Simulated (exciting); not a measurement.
# SiC (Moissanite 3C) (F-43m) in exciting: single point with PBEsol

Aim: the single point of SiC (Moissanite 3C) with PBEsol.

Everything below comes from runs of exciting sodium. Logs are shortened: lines on timing, memory, paths and dates and some standing lists are left out, and cuts for length are marked.

**Measured values to compare with.**

From “Insight into the structural, elastic and electronic properties of a new orthorhombic 6O-SiC polytype”, 2020, pmc:7200658, for a bulk crystal of SiC: band gap 2.4 eV (indirect).

The runs below are set against these values where they give the same quantity.

## 1. The structure

It takes space group F-43m (No. 216, cubic). Conventional cell: a = 4.358 Å, b = 4.358 Å, c = 4.358 Å, α = 90.00°, β = 90.00°, γ = 90.00°. Si (site symmetry -43m) is surrounded by 4 C at 1.89 Å. C (site symmetry -43m) is surrounded by 4 Si at 1.89 Å.

## 2. Single point, PBEsol

Contents of input.xml:

```xml
<input>
  <title>SiC</title>
  <structure speciespath="./" tshift="false">
    <crystal scale="1">
      <basevect>5.823325884993 0.000000000000 0.000000000000</basevect>
      <basevect>2.911662942497 5.043148150968 0.000000000000</basevect>
      <basevect>2.911662942497 1.681049383593 4.754725674801</basevect>
    </crystal>
    <species speciesfile="Si.xml" rmt="1.98">
      <atom coord="0.000000000000 0.000000000000 0.000000000000"/>
    </species>
    <species speciesfile="C.xml" rmt="1.43">
      <atom coord="0.750000000000 0.750000000000 0.750000000000"/>
    </species>
  </structure>
  <groundstate do="fromscratch" ngridk="10 10 10" rgkmax="7.5" gmaxvr="14" lmaxapw="10" lmaxmat="10" lmaxvr="8" xctype="GGA_PBE_SOL" stype="Gaussian" swidth="0.00367493" nempty="10" ValenceRelativity="iora*" epsengy="1e-05" epspot="1e-05" maxscl="60" tforce="true" outputlevel="normal"/>
</input>
```

Potentials or basis: all-electron LAPW+lo, shipped species files, valence relativity iora*.

Command:

```
$ OMP_NUM_THREADS=1 exciting_smp
```

INFO.OUT:

```text
================================================================================
EXCITING SODIUM started
[... 10 lines left out ...]

 Lattice vectors (cartesian) :
      5.8233258850      0.0000000000      0.0000000000
      2.9116629425      5.0431481510      0.0000000000
      2.9116629425      1.6810493836      4.7547256748

 Reciprocal lattice vectors (cartesian) :
      1.0789685192     -0.6229427650     -0.4404870534
      0.0000000000      1.2458855300     -0.4404870534
      0.0000000000      0.0000000000      1.3214611603

 Unit cell volume                           :     139.6362851767
 Brillouin zone volume                      :       1.7764022663

 Species :    1 (Si)
     parameters loaded from                 :    Si.xml
     name                                   :    silicon
     nuclear charge                         :     -14.00000000
     electronic charge                      :      14.00000000
     atomic mass                            :   51196.73454000
     muffin-tin radius                      :       1.98000000
     # of radial points in muffin-tin       :     300

     atomic positions (lattice) :
       1 :   0.00000000  0.00000000  0.00000000

 Species :    2 (C)
     parameters loaded from                 :    C.xml
     name                                   :    carbon
     nuclear charge                         :      -6.00000000
     electronic charge                      :       6.00000000
     atomic mass                            :   21894.16673000
     muffin-tin radius                      :       1.43000000
     # of radial points in muffin-tin       :     250

     atomic positions (lattice) :
       1 :   0.75000000  0.75000000  0.75000000

 Total number of atoms per unit cell        :       2

 Spin treatment                             :    spin-unpolarised

 Number of Bravais lattice symmetries       :      48
 Number of crystal symmetries               :      24

 k-point grid                               :      10   10   10
 Total number of k-points                   :      73
 k-point set is reduced with crystal symmetries

 R^MT_min * |G+k|_max (rgkmax)              :       7.50000000
 Species with R^MT_min                      :       2 (C)
 Maximum |G+k| for APW functions            :       5.24475524
 Maximum |G| for potential and density      :      14.00000000

 G-vector grid sizes                        :      27    27    27
 Total number of G-vectors                  :    6423

 Maximum angular momentum used for
     APW functions                          :      10
     computing H and O matrix elements      :      10
     potential and density                  :       8
     inner part of muffin-tin               :       2

 Total nuclear charge                       :     -20.00000000
 Total electronic charge                    :      20.00000000
 Total core charge                          :      12.00000000
 Total valence charge                       :       8.00000000

 Number of empty states                     :      10
 Total number of valence states             :      15

 Maximum Hamiltonian size                   :     356
 Maximum number of plane-waves              :     348
 Total number of local-orbitals             :       8

 Exchange-correlation type                  :      22
     PBEsol, Phys. Rev. Lett. 100, 136406 (2008)
     Generalised gradient approximation (GGA)

 Smearing scheme                            :    Gaussian
 Smearing width                             :       0.00367493

 Using multisecant Broyden potential mixing
[... 16 lines left out ...]
+ SCF iteration number :    1                                                  +
++++++++++++++++++++++++++++++++++++++++++++++++++++++++++++++++++++++++++++++++
 Total energy                               :      -328.19780728
 _______________________________________________________________
 Fermi energy                               :         0.28570403
 Kinetic energy                             :       327.68221357
 Coulomb energy                             :      -630.08668793
 Exchange energy                            :       -24.91476117
 Correlation energy                         :        -0.87857176

 DOS at Fermi energy (states/Ha/cell)       :         0.00000000

 Electron charges :
     core                                   :        12.00000000
     core leakage                           :         0.00447738
     valence                                :         8.00000000
     interstitial                           :         3.58867183
     charge in muffin-tin spheres :
                  atom     1    Si          :        11.62637773
                  atom     2     C          :         4.78495044
     total charge in muffin-tins            :        16.41132817
     total charge                           :        20.00000000

 Estimated fundamental gap                  :         0.13185214
        valence-band maximum at    1      0.0000  0.0000  0.0000
     conduction-band minimum at   41      0.5000  0.5000  0.0000

++++++++++++++++++++++++++++++++++++++++++++++++++++++++++++++++++++++++++++++++
+ SCF iteration number :    2                                                  +
++++++++++++++++++++++++++++++++++++++++++++++++++++++++++++++++++++++++++++++++
 Total energy                               :      -327.90870321
 _______________________________________________________________
 Fermi energy                               :         0.30777879
 Kinetic energy                             :       327.85048730
 Coulomb energy                             :      -630.04345492
 Exchange energy                            :       -24.83277134
 Correlation energy                         :        -0.88296425

 DOS at Fermi energy (states/Ha/cell)       :         0.00000000

 Electron charges :
     core                                   :        12.00000000
     core leakage                           :         0.00435470
     valence                                :         8.00000000
     interstitial                           :         3.71383402
     charge in muffin-tin spheres :
                  atom     1    Si          :        11.78569787
                  atom     2     C          :         4.50046812
     total charge in muffin-tins            :        16.28616598
     total charge                           :        20.00000000
[... 439 lines left out ...]
++++++++++++++++++++++++++++++++++++++++++++++++++++++++++++++++++++++++++++++++
+ SCF iteration number :   16                                                  +
++++++++++++++++++++++++++++++++++++++++++++++++++++++++++++++++++++++++++++++++
 Total energy                               :      -327.47721075
 _______________________________________________________________
 Fermi energy                               :         0.32230675
 Kinetic energy                             :       328.03100330
 Coulomb energy                             :      -629.85233379
 Exchange energy                            :       -24.76927016
 Correlation energy                         :        -0.88661010

 DOS at Fermi energy (states/Ha/cell)       :         0.00000000

 Electron charges :
     core                                   :        12.00000000
     core leakage                           :         0.00432262
     valence                                :         8.00000000
     interstitial                           :         3.81658491
     charge in muffin-tin spheres :
                  atom     1    Si          :        11.87894778
                  atom     2     C          :         4.30446730
     total charge in muffin-tins            :        16.18341509
     total charge                           :        20.00000000

 Estimated fundamental gap                  :         0.04576447
        valence-band maximum at    1      0.0000  0.0000  0.0000
     conduction-band minimum at   41      0.5000  0.5000  0.0000

 RMS change in effective potential (target) :  0.887236E-06  ( 0.100000E-04)
 Absolute change in total energy   (target) :  0.179625E-05  ( 0.100000E-04)
 Charge distance                   (target) :  0.412325E-07  ( 0.100000E-04)
 Abs. change in max-nonIBS-force   (target) :   0.00000      ( 0.500000E-04)

++++++++++++++++++++++++++++++++++++++++++++++++++++++++++++++++++++++++++++++++
| Convergency criteria checked for the last 2 iterations                       +
| Convergence targets achieved. Performing final SCF iteration                 +
++++++++++++++++++++++++++++++++++++++++++++++++++++++++++++++++++++++++++++++++
 Total energy                               :      -327.47721123
 _______________________________________________________________
 Fermi energy                               :         0.32230674
 Kinetic energy                             :       328.03100319
 Coulomb energy                             :      -629.85233413
 Exchange energy                            :       -24.76927019
 Correlation energy                         :        -0.88661010

 DOS at Fermi energy (states/Ha/cell)       :         0.00000000

 Electron charges :
     core                                   :        12.00000000
     core leakage                           :         0.00432262
     valence                                :         8.00000000
     interstitial                           :         3.81658488
     charge in muffin-tin spheres :
                  atom     1    Si          :        11.87894775
                  atom     2     C          :         4.30446737
     total charge in muffin-tins            :        16.18341512
     total charge                           :        20.00000000

 Estimated fundamental gap                  :         0.04576448
        valence-band maximum at    1      0.0000  0.0000  0.0000
     conduction-band minimum at   41      0.5000  0.5000  0.0000

++++++++++++++++++++++++++++++++++++++++++++++++++++++++++++++++++++++++++++++++
+ Self-consistent loop stopped                                                 +
++++++++++++++++++++++++++++++++++++++++++++++++++++++++++++++++++++++++++++++++
 STATE.OUT is written

--------------------------------------------------------------------------------
- Writing atomic positions and forces                                          -
--------------------------------------------------------------------------------

 Atomic positions (lattice) :
 atom     1  Si  :     0.00000000    0.00000000    0.00000000
 atom     2   C  :     0.75000000    0.75000000    0.75000000

 Total atomic forces including IBS (cartesian) :
 atom     1  Si  :    -0.00000000   -0.00000000    0.00000000
 atom     2   C  :     0.00000000    0.00000000   -0.00000000

 Atomic force components including IBS (cartesian) :
 atom     1  Si  :     0.00000000    0.00000000   -0.00000000   HF force
                 :     0.00000000   -0.00000000    0.00000000   core correction
                 :    -0.00000000   -0.00000000   -0.00000000   IBS correction
 atom     2   C  :    -0.00000000   -0.00000000    0.00000000   HF force
                 :    -0.00000000    0.00000000   -0.00000000   core correction
                 :     0.00000000    0.00000000    0.00000000   IBS correction

********************************************************************************
* Groundstate module stopped                                                   *
********************************************************************************

================================================================================
| EXCITING SODIUM stopped                                                      =
================================================================================
```

Run time: 2.8 min. Hardware: 1 thread of Intel Xeon Platinum 8259CL at 2.50GHz (Skylake/Cascade Lake), shared host; peak memory 0.13 GiB.

Results:

```
Free energy                                       : -8911.1089 eV
Band gap on the k mesh                            : 1.25 eV, indirect (least direct gap 4.46 eV)
All electrons inside the program's atomic spheres : Si 11.88; C 4.30 (radii Si 1.98, C 1.43 bohr)
```

## 3. Comparison with measurements

Step 2. Measured gap of SiC: 2.4 eV (indirect; quoted in “Insight into the structural, elastic and electronic properties of a new orthorhombic 6O-SiC polytype”, 2020, pmc:7200658). This calculation gives 1.25 eV (-1.15 eV). The value is that of PBEsol on a finite k mesh, which can miss the band edges, without temperature or zero-point motion. Semilocal functionals fall short of measured gaps as a rule.
